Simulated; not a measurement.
# Al2O3 (R-3): notebook

Aim: see how the results for Al2O3 move with the level of theory and the settings. Levels: PBEsol, RPBE, revPBE, BLYP, r2SCAN. Tasks: band structure.

All numbers are computed with an electronic-structure code; they aren't measurements. Logs are shortened: lines on timing, memory, paths and dates and some standing lists are left out, and cuts for length are marked.

## (1) The structure

Symmetry: R-3, No. 148, trigonal system. Conventional cell: a = 4.798 Å, b = 4.798 Å, c = 13.388 Å, α = 90.00°, β = 90.00°, γ = 120.00°. Al (site symmetry 3) has 6 O at 1.83 to 2.00 Å as nearest neighbours. Al (site symmetry -3) is surrounded by 6 O at 1.92 Å. Al (site symmetry -3) is surrounded by 6 O at 1.91 Å. O (site symmetry 1) has 4 Al at 1.83 to 2.00 Å as nearest neighbours.

Measurements of this composition are mostly on another form, of space group No. 167.

## (2) Band structure, PBEsol

input.yaml reads:

```yaml
crystal:
  lattice:
    - [2.3988000139, 1.3849478338, 4.4627087]
    - [-2.3988000139, 1.3849478338, 4.4627087]
    - [0.0, -2.7698956675, 4.4627087]
  atoms:
    - { symbol: Al, position: [0.69319815, 0.69319815, 0.69319815] }
    - { symbol: Al, position: [0.30680185, 0.30680185, 0.30680185] }
    - { symbol: Al, position: [0.5, 0.5, 0.5] }
    - { symbol: Al, position: [0.0, 0.0, 0.0] }
    - { symbol: O, position: [0.10797252, 0.39603771, 0.72036147] }
    - { symbol: O, position: [0.27963853, 0.89202748, 0.60396229] }
    - { symbol: O, position: [0.60396229, 0.27963853, 0.89202748] }
    - { symbol: O, position: [0.39603771, 0.72036147, 0.10797252] }
    - { symbol: O, position: [0.72036147, 0.10797252, 0.39603771] }
    - { symbol: O, position: [0.89202748, 0.60396229, 0.27963853] }
hamiltonian:
  xc: pbesol
  pseudopotentials: { kind: paw }
kpoints:
  mp_grid: { grid: [5, 5, 5] }
  band_path:
    path:
      - [[0.0, 0.0, 0.0], [0.5, 0.0, 0.0], [0.5, 0.2308730922, -0.2308730922]]
      - [[0.7691269078, 0.5, 0.2308730922], [0.5, 0.5, 0.5], [0.0, 0.0, 0.0], [0.3654365461, 0.0, -0.3654365461]]
      - [[0.6345634539, 0.3654365461, 0.0], [0.5, 0.5, 0.0], [0.6345634539, 0.6345634539, 0.2308730922], [0.5, 0.5, 0.5]]
      - [[0.5, 0.0, 0.0], [0.7691269078, 0.3654365461, 0.3654365461]]
    npoints: 10
scf:
  occupations: { method: fermi_dirac, width: 0.05 }
  n_extra_bands: 25
output:
  forces: true
  stress: true
  eigenvalues: true
  fatbands: true
```

Potentials or basis: built-in PAW.

The run is started by

```
$ dft run input.yaml --threads 4 --pin off --max-ram 11264MiB --backend cpu --events-out ev --progress --plain --runs-dir out
```

Log:

```text
Warning: RAYON_NUM_THREADS=4 ignored (pool sized by the plan → 4); use --threads N
scf.n_extra_bands = 25 over 24 filled bands (N_el = 48.0): the run solves 49 bands
Engine: dft, aarch64-unknown-linux-gnu
Pseudopotentials: kind: paw
Pseudopotential: Al, paw, valence charge 3, recommended cutoff 420 eV (normal), Al.paw
Pseudopotential: O, paw, valence charge 6, recommended cutoff 420 eV (normal), O.paw
Functional definition: PBEsol
  exchange = pbesol_x
  correlation = pbesol_c
Crystal: 10 atoms, lattice volume = 88.956 Å³
Basis set: ecut = 420 eV, 1725 PW (Γ), exchange–correlation on 72×72×72 points (8 copies of the dense FFT grid, shifted against one another)
Bands: 49, of which v1, the nominal top of the filled ones, is band 24 counted from 1 (23 counted from 0)
Symmetry: 6 space group operations
Space group: R-3 (ITA 148), of the structure as read, at distance tolerance 4.5e-5 Å
k-points: 23 of 125
Non-local potential: Al, projectors of the file, l = 0: 2, l = 1: 2, l = 2: 1
Non-local potential: O, projectors of the file, l = 0: 2, l = 1: 2, l = 2: 1
PAW form: soft (Blöchl's): semilocal exchange-correlation on the pseudo side does not see the compensation charge
PAW frozen core: Al, regenerated for the run's functional, and the local potential with it (the file was generated under x = pbe(κ = 0.804, μ = 0.2195149727645171), c = pbe(β = 0.06672455060314922))
PAW frozen core: O, regenerated for the run's functional, and the local potential with it (the file was generated under x = pbe(κ = 0.804, μ = 0.2195149727645171), c = pbe(β = 0.06672455060314922))
PAW one-centre angular grid: Al, 110 points (default); XC on 64 Gauss nodes
PAW one-centre angular grid: O, 110 points (default); XC on 64 Gauss nodes
Initial density: superposition of atomic densities (neutral atoms: chi_scale 0, normalization atom), corrected by the library's trained network
Initial wavefunctions: pseudopotential atomic-orbital guess
Functional: x = pbesol(κ = 0.804, μ = 0.12345679012345678), c = pbesol(β = 0.046)
SCF iter   1: F=—  HF=-5478.164687 eV  |F-HF|=—  |Δ(HF+E_count)|=         —  Δρ=1.54e-2  dr2=1.59e-1  ethr=1.77e-3  ⟨swp⟩=6.0  Hψ=5632  notcnv=0  defer=176
preconditioner: auto → Resta (q_TF=auto, 2.462 Å⁻¹)  ε∞=2.8  [insulator: Δε(μ)=5.845 eV  Ē_g=20.522 eV  σ=0.050 eV  W_gap=1.00  n_scr=20 (ndim 8)  ℏωp=27.3 eV  f_vac=0.004  D(μ)=0.00/eV (n_scr^D=0)  ε∞_Penn≈2.8]
SCF iter   2: F=—  HF=-5478.121983 eV  |F-HF|=—  |Δ(HF+E_count)|=   4.27e-2  Δρ=5.92e-3  dr2=2.73e-2  ethr=3.31e-4  ⟨swp⟩=2.2  Hψ=1508  notcnv=0  defer=432
SCF iter   3: F=—  HF=-5478.115276 eV  |F-HF|=—  |Δ(HF+E_count)|=   6.71e-3  Δρ=1.06e-3  dr2=4.62e-4  ethr=5.68e-5  ⟨swp⟩=2.0  Hψ=1258  notcnv=0  defer=432
SCF iter   4: F=—  HF=-5478.115284 eV  |F-HF|=—  |Δ(HF+E_count)|=   7.51e-6  Δρ=3.48e-4  dr2=8.68e-5  ethr=9.62e-7  ⟨swp⟩=2.0  Hψ=1180  notcnv=0  defer=432
SCF iter   5: F=—  HF=-5478.115281 eV  |F-HF|=—  |Δ(HF+E_count)|=   2.40e-6  Δρ=6.15e-5  dr2=2.14e-6  ethr=1.81e-7  ⟨swp⟩=2.0  Hψ=1108  notcnv=0  defer=432
SCF iter   6: F=-5478.115282 eV  HF=-5478.115282 eV  |F-HF|=3.43e-8  |Δ(HF+E_count)|=   9.52e-7  Δρ=9.09e-6  dr2=7.11e-8  ethr=2.08e-10  ⟨swp⟩=11.0  Hψ=7328  notcnv=0
SCF 1 converged in 6 iterations: F = -5478.115282 eV  dr2 = 7.11e-8
NSCF: frozen V_eff on 94 k-points
SCF converged after 6 iterations
Free energy (F): -5478.115282 eV
Harris-Foulkes:  -5478.115282 eV  (|F-HF|=3.43e-8)
Internal energy: -5478.115282 eV  (E = F + TS)
E sigma→0 (E₀):  -5478.115282 eV
Fermi energy:    9.924473 eV
--- Per-component energies (eV) ---
  E_band       = 28.139890
  E_kinetic    = 1179.831343
  E_local      = -2136.809423  (includes V_loc(G=0)·N_el)
  E_nonlocal   = 326.936911
  E_hartree    = 792.216271
  E_xc         = -606.261613
  E_vxc        = -693.049664  (∫ρ·V_xc dr)
  E_paw        = -2736.961921  (= ΣΔE_a)
  E_vpaw       = -233.212900  (= ΣTr[D̂ρ^β])
  E_aug_tail   = 0.015136  (compensation charges beyond the density's cutoff)
  E_ewald      = -2297.370271
  E_core_change = 0.288284  (= ΣΔE_core)
  E_smearing   = -0.000000  (= −TS)
  E_closure    = 0.000000  (closes the sum)
  Σ components = -5478.115282   (vs F -5478.115282, Δ=0.00e0)
--- Forces (eV/Å), atoms counted from 1 ---
  atom   1  Al    -0.00000000     0.00000000     0.00741785
  atom   2  Al     0.00000000    -0.00000000    -0.00741785
  atom   3  Al     0.00000000     0.00000000     0.00000000
  atom   4  Al     0.00000000     0.00000000     0.00000000
  atom   5  O      0.05415615    -0.03818251     0.13604183
  atom   6  O     -0.00598895    -0.06599185    -0.13604183
  atom   7  O      0.06014509     0.02780934    -0.13604183
  atom   8  O     -0.06014509    -0.02780934     0.13604183
  atom   9  O      0.00598895     0.06599185     0.13604183
  atom  10  O     -0.05415615     0.03818251    -0.13604183
  max |Σ_I F_I| component: 2.78e-17 eV/Å
--- Stress (GPa, compression-positive) ---
        2.765954       0.000008      -0.000000
       -0.000008       2.765954       0.000000
       -0.000000       0.000000       2.837859
  P = ⅓ Tr σ = 2.7899 GPa (27.899 kbar)
--- Band table (eV; the first three rows and the last of 23) ---
  k-point 0: bands = ["-12.2935", "-9.8678", "-9.5188", "-9.5188", "-9.5049", "-9.5049", "0.1996", "1.3258", "1.7322", "1.7322", "2.0213", "2.3418", "2.3418", "3.7786", "4.0492", "5.4723", "5.4723", "5.8775", "5.8775", "6.0917", "6.0917", "6.8265", "6.8541", "6.8541", "12.8326", "15.7497", "17.6782", "18.4529", "18.4529", "18.4748", "19.1927", "19.4931", "19.4931", "19.9813", "20.7458", "21.1502", "21.1502", "21.2796", "21.2796", "22.7416", "22.9683", "23.5736", "23.8018", "23.8018", "24.9486", "24.9486", "27.1928", "27.5164", "27.5164"]
  k-point 1: bands = ["-12.0951", "-10.0161", "-9.7469", "-9.7207", "-9.4165", "-9.3577", "0.3167", "1.0654", "1.5338", "1.7000", "2.1524", "2.8832", "2.9312", "4.2375", "4.6226", "4.9395", "5.1335", "5.6295", "5.6776", "5.8998", "5.9680", "6.4663", "6.7878", "6.8434", "13.6706", "16.3167", "16.9975", "17.7578", "18.1160", "18.4826", "19.0261", "19.2900", "19.7437", "20.2384", "20.3915", "21.0494", "21.1491", "21.3112", "21.7524", "22.2390", "22.6894", "23.2894", "23.7269", "24.2052", "24.4780", "25.2376", "26.1610", "26.6519", "27.5255"]
  k-point 2: bands = ["-11.5603", "-10.6995", "-9.8680", "-9.6923", "-9.4144", "-9.3508", "0.5103", "0.7064", "1.9014", "2.0427", "2.4280", "3.1037", "3.8799", "4.0891", "4.3475", "4.5805", "5.1272", "5.3346", "5.6617", "5.7529", "5.9786", "6.1030", "6.6522", "6.6950", "15.2390", "16.2844", "16.5379", "16.7414", "18.0760", "18.4093", "18.5828", "19.0772", "19.3597", "19.5540", "20.3267", "20.6638", "21.2510", "21.7747", "21.9874", "22.1186", "22.5556", "22.7999", "23.8070", "24.1574", "24.8506", "25.3078", "25.7875", "26.5531", "27.5238"]
  k-point 22: bands = ["-11.7169", "-10.4719", "-9.9251", "-9.7938", "-9.3768", "-9.3057", "0.8106", "1.3136", "1.9540", "2.1615", "2.8418", "2.8666", "3.3211", "3.8446", "4.2677", "4.4345", "4.8012", "5.1614", "5.5597", "5.6941", "5.7971", "5.9516", "6.4799", "6.7005", "15.4782", "15.7830", "17.2716", "17.7795", "18.2213", "18.6728", "18.7868", "19.2680", "19.6493", "19.7469", "19.9932", "21.0833", "21.2247", "21.6843", "21.7673", "22.1760", "22.7984", "22.8511", "23.1259", "23.4923", "23.9107", "24.6214", "26.7706", "26.9180", "28.2464"]
```

bands.tsv:

```text
# k_distance	band_0	band_1	band_2	band_3	band_4	band_5	band_6	band_7	band_8	band_9	band_10	band_11	band_12	band_13	band_14	band_15	band_16	band_17	band_18	band_19	band_20	band_21	band_22	band_23	band_24	band_25	band_26	band_27	band_28	band_29	band_30	band_31	band_32	band_33	band_34	band_35	band_36	band_37	band_38	band_39	band_40	band_41	band_42	band_43	band_44	band_45	band_46	band_47	band_48
[... 116 lines left out ...]
5.493025	-21.143203	-20.757267	-19.922488	-19.894869	-19.345980	-19.209455	-9.285600	-8.414921	-8.075256	-7.742305	-7.160392	-6.942230	-6.419673	-6.008573	-5.409499	-5.251381	-5.059140	-4.704397	-4.494047	-4.321747	-3.970261	-3.800828	-3.666457	-3.379592	6.328617	6.344697	6.725493	7.106021	7.277564	8.434810	8.722833	9.085247	9.472295	9.567936	10.372362	10.773542	11.142182	11.751594	11.929744	12.385941	12.710318	12.894797	13.306252	13.993797	14.576229	15.057981	16.358360	17.435856	18.049162
```

Wall time 6.2 s (4 threads of Arm Neoverse V2, shared host); peak memory 0.47 GiB.

Results:

- Free energy: -5478.1153 eV
- Pressure: 2.8 GPa
- Largest force: 0.151 eV/Å
- Band gap on the k mesh: 5.96 eV, indirect (least direct gap 5.98 eV)
- Band gap along the path: 5.95 eV, indirect (least direct gap 5.98 eV)

Forces on the atoms (eV/Å):
```
Al   0.000  0.000  0.007
Al   0.000  0.000 -0.007
Al   0.000  0.000  0.000
Al   0.000  0.000  0.000
O    0.054 -0.038  0.136
O   -0.006 -0.066 -0.136
O    0.060  0.028 -0.136
O   -0.060 -0.028  0.136
O    0.006  0.066  0.136
O   -0.054  0.038 -0.136
```

Levels at the corners of the path, in eV from the valence-band top:
| point | band 22 | band 23 | band 24 | band 25 | band 26 | band 27 |
| --- | --- | --- | --- | --- | --- | --- |
| Γ | -0.05 | -0.02 | -0.02 | 5.95 | 8.87 | 10.80 |
| L | -0.90 | -0.24 | -0.23 | 9.02 | 9.14 | 9.38 |
| B1 | -0.79 | -0.53 | -0.31 | 9.07 | 9.36 | 9.73 |
| B | -0.79 | -0.53 | -0.31 | 9.07 | 9.36 | 9.73 |
| Z | -0.82 | -0.07 | -0.07 | 8.20 | 8.23 | 10.48 |
| Γ | -0.05 | -0.02 | -0.02 | 5.95 | 8.87 | 10.80 |
| X | -0.73 | -0.45 | -0.32 | 8.83 | 9.36 | 9.63 |
| Q | -0.73 | -0.45 | -0.32 | 8.83 | 9.36 | 9.63 |
| F | -0.78 | -0.45 | -0.40 | 9.21 | 9.23 | 9.86 |
| P1 | -0.75 | -0.62 | -0.33 | 9.37 | 9.39 | 9.77 |
| Z | -0.82 | -0.07 | -0.07 | 8.20 | 8.23 | 10.48 |
| L | -0.90 | -0.24 | -0.23 | 9.02 | 9.14 | 9.38 |
| P | -0.75 | -0.62 | -0.33 | 9.37 | 9.39 | 9.77 |

Caveat: the pressure holds a Pulay correction of +0.9 GPa for the finite cutoff; the PAW data sets come from PBE, with cores solved anew for the run's functional, which leaves a small shift of forces and pressure. As with any semilocal functional, this PBEsol gap is likely too small.

## (3) Band structure, RPBE

input.yaml, as its differences from that of step 2:

```diff
@@ -17,3 +17,3 @@
 hamiltonian:
-  xc: pbesol
+  xc: rpbe
   pseudopotentials: { kind: paw }
@@ -35,2 +35,6 @@
   eigenvalues: true
-  fatbands: true
+  fatbands: false
+  write_density: true
+  write_potential: true
+  elf: true
+  volumetric_format: npy
```

Potentials or basis: built-in PAW.

The run is started by

```
$ dft run input.yaml --threads 4 --pin off --max-ram 11264MiB --backend cpu --events-out ev --progress --plain --runs-dir out
```

Wall time 4.5 s (4 threads of Arm Neoverse V2, shared host); peak memory 0.5 GiB.

Results (log left out):

```yaml
Free_energy: -5590.4770 eV
Pressure: 13.0 GPa
Largest_force: 0.363 eV/Å
Band_gap_on_the_k_mesh: 6.20 eV, indirect (least direct gap 6.21 eV)
Band_gap_along_the_path: 6.19 eV, indirect (least direct gap 6.21 eV)
```

Forces in eV/Å, atoms in the order of the input:
```
Al   0.000  0.000  0.023
Al   0.000  0.000 -0.023
Al   0.000  0.000  0.000
Al   0.000  0.000  0.000
O    0.020 -0.138  0.335
O   -0.109 -0.087 -0.335
O    0.130 -0.051 -0.335
O   -0.130  0.051  0.335
O    0.109  0.087  0.335
O   -0.020  0.138 -0.335
```

Stress tensor (GPa, compression positive):
```
13.17  0.00  0.00
 0.00 13.17  0.00
 0.00  0.00 12.77
```

Levels at the corners of the path, in eV from the valence-band top:
```tsv
point	band 22	band 23	band 24	band 25	band 26	band 27
Γ	-0.05	-0.02	-0.02	6.19	9.15	11.10
L	-0.87	-0.23	-0.23	9.30	9.44	9.64
B1	-0.77	-0.52	-0.30	9.37	9.70	10.00
B	-0.77	-0.52	-0.30	9.37	9.70	10.00
Z	-0.81	-0.07	-0.07	8.40	8.54	10.76
Γ	-0.05	-0.02	-0.02	6.19	9.15	11.10
X	-0.71	-0.44	-0.32	9.14	9.66	9.88
Q	-0.71	-0.44	-0.32	9.14	9.66	9.88
F	-0.75	-0.43	-0.40	9.52	9.54	10.10
P1	-0.74	-0.60	-0.32	9.69	9.71	10.07
Z	-0.81	-0.07	-0.07	8.40	8.54	10.76
L	-0.87	-0.23	-0.23	9.30	9.44	9.64
P	-0.74	-0.60	-0.32	9.69	9.71	10.07
```

Caveat: the pressure holds a Pulay correction of +0.7 GPa for the finite cutoff; the PAW data sets come from PBE, with cores solved anew for the run's functional, which leaves a small shift of forces and pressure. A hybrid or GW would open this gap; RPBE tends to underestimate it.

## (4) Band structure, revPBE

input.yaml, as its differences from that of step 3:

```diff
@@ -17,3 +17,3 @@
 hamiltonian:
-  xc: rpbe
+  xc: revpbe
   pseudopotentials: { kind: paw }
@@ -36,5 +36 @@
   fatbands: false
-  write_density: true
-  write_potential: true
-  elf: true
-  volumetric_format: npy
```

The run is started by

```
$ dft run input.yaml --threads 4 --pin off --max-ram 11264MiB --backend cpu --events-out ev --progress --plain --runs-dir out
```

Wall time 4.3 s (4 threads of Arm Neoverse V2, shared host); peak memory 0.46 GiB.

Results (log left out):

- Free energy: -5584.4381 eV
- Pressure: 11.8 GPa
- Largest force: 0.335 eV/Å
- Band gap on the k mesh: 6.17 eV, indirect (least direct gap 6.18 eV)
- Band gap along the path: 6.16 eV, indirect (least direct gap 6.18 eV)

Forces in eV/Å, atoms in the order of the input:
```
Al   0.000  0.000  0.030
Al   0.000  0.000 -0.030
Al   0.000  0.000  0.000
Al   0.000  0.000  0.000
O    0.022 -0.126  0.309
O   -0.098 -0.082 -0.309
O    0.120 -0.044 -0.309
O   -0.120  0.044  0.309
O    0.098  0.082  0.309
O   -0.022  0.126 -0.309
```

Stress tensor (GPa, compression positive):
```
11.94  0.00  0.00
 0.00 11.94  0.00
 0.00  0.00 11.58
```

Levels at the corners of the path, in eV from the valence-band top:
| point | band 22 | band 23 | band 24 | band 25 | band 26 | band 27 |
| --- | --- | --- | --- | --- | --- | --- |
| Γ | -0.05 | -0.02 | -0.02 | 6.16 | 9.12 | 11.06 |
| L | -0.88 | -0.23 | -0.23 | 9.27 | 9.40 | 9.61 |
| B1 | -0.77 | -0.52 | -0.30 | 9.33 | 9.66 | 9.97 |
| B | -0.77 | -0.52 | -0.30 | 9.33 | 9.66 | 9.97 |
| Z | -0.81 | -0.07 | -0.07 | 8.38 | 8.50 | 10.72 |
| Γ | -0.05 | -0.02 | -0.02 | 6.16 | 9.12 | 11.06 |
| X | -0.71 | -0.44 | -0.32 | 9.10 | 9.62 | 9.85 |
| Q | -0.71 | -0.44 | -0.32 | 9.10 | 9.62 | 9.85 |
| F | -0.76 | -0.44 | -0.40 | 9.48 | 9.50 | 10.07 |
| P1 | -0.74 | -0.60 | -0.33 | 9.65 | 9.67 | 10.03 |
| Z | -0.81 | -0.07 | -0.07 | 8.38 | 8.50 | 10.72 |
| L | -0.88 | -0.23 | -0.23 | 9.27 | 9.40 | 9.61 |
| P | -0.74 | -0.60 | -0.33 | 9.65 | 9.67 | 10.03 |

Caveat: the pressure holds a Pulay correction of +0.8 GPa for the finite cutoff; the PAW data sets come from PBE, with cores solved anew for the run's functional, which leaves a small shift of forces and pressure. Expect the measured gap to be larger: semilocal functionals such as revPBE lack the derivative discontinuity.

## (5) Band structure, BLYP

input.yaml, as its differences from that of step 4:

```diff
@@ -17,3 +17,3 @@
 hamiltonian:
-  xc: revpbe
+  xc: blyp
   pseudopotentials: { kind: paw }
@@ -36 +36,5 @@
   fatbands: false
+  write_density: true
+  write_potential: true
+  elf: true
+  volumetric_format: npy
```

The run is started by

```
$ dft run input.yaml --threads 4 --pin off --max-ram 11264MiB --backend cpu --events-out ev --progress --plain --runs-dir out
```

Run time: 4.4 s. Hardware: 4 threads of Arm Neoverse V2, shared host; peak memory 0.5 GiB.

The run converged. Its results:

* Free energy: -5594.2240 eV
* Pressure: 11.6 GPa
* Largest force: 0.230 eV/Å
* Band gap on the k mesh: 6.30 eV, indirect (least direct gap 6.32 eV)
* Band gap along the path: 6.30 eV, indirect (least direct gap 6.32 eV)

Forces on the atoms (eV/Å):
```
Al   0.000  0.000  0.195
Al   0.000  0.000 -0.195
Al   0.000  0.000  0.000
Al   0.000  0.000  0.000
O   -0.041 -0.101  0.203
O   -0.108 -0.015 -0.203
O    0.067 -0.086 -0.203
O   -0.067  0.086  0.203
O    0.108  0.015  0.203
O    0.041  0.101 -0.203
```

Stress tensor (GPa, compression positive):
```
11.89  0.00  0.00
 0.00 11.89  0.00
 0.00  0.00 11.06
```

Levels at the corners of the path, in eV from the valence-band top:
```csv
point,band 22,band 23,band 24,band 25,band 26,band 27
Γ,-0.05,-0.02,-0.02,6.30,9.28,10.98
L,-0.87,-0.22,-0.22,9.33,9.47,9.69
B1,-0.77,-0.50,-0.29,9.42,9.71,10.05
B,-0.77,-0.50,-0.29,9.42,9.71,10.05
Z,-0.80,-0.07,-0.07,8.47,8.62,10.68
Γ,-0.05,-0.02,-0.02,6.30,9.28,10.98
X,-0.70,-0.43,-0.31,9.19,9.69,9.92
Q,-0.70,-0.43,-0.31,9.19,9.69,9.92
F,-0.74,-0.43,-0.39,9.54,9.56,10.17
P1,-0.73,-0.59,-0.32,9.70,9.73,10.10
Z,-0.80,-0.07,-0.07,8.47,8.62,10.68
L,-0.87,-0.22,-0.22,9.33,9.47,9.69
P,-0.73,-0.59,-0.32,9.70,9.73,10.10
```

Caveat: the pressure holds a Pulay correction of +1.0 GPa for the finite cutoff; the PAW data sets come from PBE, with cores solved anew for the run's functional, which leaves a small shift of forces and pressure.

[end of part 1 of 2]
